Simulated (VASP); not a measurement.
Wanted: the native input for a VASP 6.6.1 run.

- Task: band structure
- Functional: PBEsol
- Potentials or basis: VASP PAW PBE potentials, release 64 (Cu, Ge_d)
- Cutoff: 520 eV
- k mesh: 10 × 8 × 8
- Occupations: methfessel-paxton, width 0.1 eV
- Spin: no spin polarisation
- Further INCAR settings: ALGO = Normal; EDIFF = 1e-06; NBANDS = 57

The structure of Cu3Ge lies in POSCAR:

```
Cu3Ge                                   
1.0
    4.1615769235      0.0000000000      0.0000000000
    0.0000000000      5.2312255189      0.0000000000
    0.0000000000      0.0000000000      4.5091195704
  Cu              Ge            
     6     2
Direct
     0.0000000000000000    0.5000000000000000    0.1659942531425571
     0.5000000000000000    0.0000000000000000    0.8340057468574429
     0.5000000000000000    0.2486193006656379    0.3367966128678219
     0.5000000000000000    0.7513806993343621    0.3367966128678219
     0.0000000000000000    0.2513806993343621    0.6632033871321781
     0.0000000000000000    0.7486193006656379    0.6632033871321781
     0.5000000000000000    0.5000000000000000    0.8275005888847176
     0.0000000000000000    0.0000000000000000    0.1724994111152824
```

The cell comes from a database or a generator and needn't be the stable form of this composition.

These files were run (other wordings do the same):

INCAR

```
SYSTEM = Cu3Ge
PREC = Accurate ; ENCUT = 520
EDIFF = 1E-6 ; ISMEAR = 1
SIGMA = 0.1 ; LREAL = .False.
LASPH = .True. ; NELM = 80
ALGO = Normal ; ISIF = 2
LWAVE = .False. ; LCHARG = .False.
LMAXMIX = 4 ; GGA = PS
NBANDS = 57 ; ICORELEVEL = 1
LUSENCCL = .False.
```

KPOINTS

```
regular mesh
0
Gamma
  10 8 8
  0 0 0
```

KPOINTS_OPT

```
explicit points
248
Reciprocal
 0.0000000000  0.0000000000  0.0000000000 1
-0.0263157895  0.0000000000  0.0000000000 1
-0.0526315789  0.0000000000  0.0000000000 1
-0.0789473684  0.0000000000  0.0000000000 1
-0.1052631579  0.0000000000  0.0000000000 1
-0.1315789474  0.0000000000  0.0000000000 1
[... 240 lines left out ...]
 0.0000000000  0.0000000000 -0.5000000000 1
 0.0000000000 -0.5000000000  0.0000000000 1
```

Potentials or basis: VASP PAW PBE potentials, release 64 (Cu, Ge_d).

The run is started by

```sh
$ cat potpaw_PBE.64/Cu/POTCAR potpaw_PBE.64/Ge_d/POTCAR > POTCAR
$ mpirun -np 1 vasp_std > vasp.out
```

It gave:

The pressure is -0.1 GPa, the largest force is 0.004 eV/Å and the band gap along the path is none (metal or under the smearing width).

Caveat: the PAW data sets were made with another functional, which shifts forces and pressure a little.

Run time: 16 min on 1 × NVIDIA H100 80GB with 1 thread of AMD EPYC 7R13 Processor (Zen 3), with other jobs on the host, peak memory 2.1 GiB.
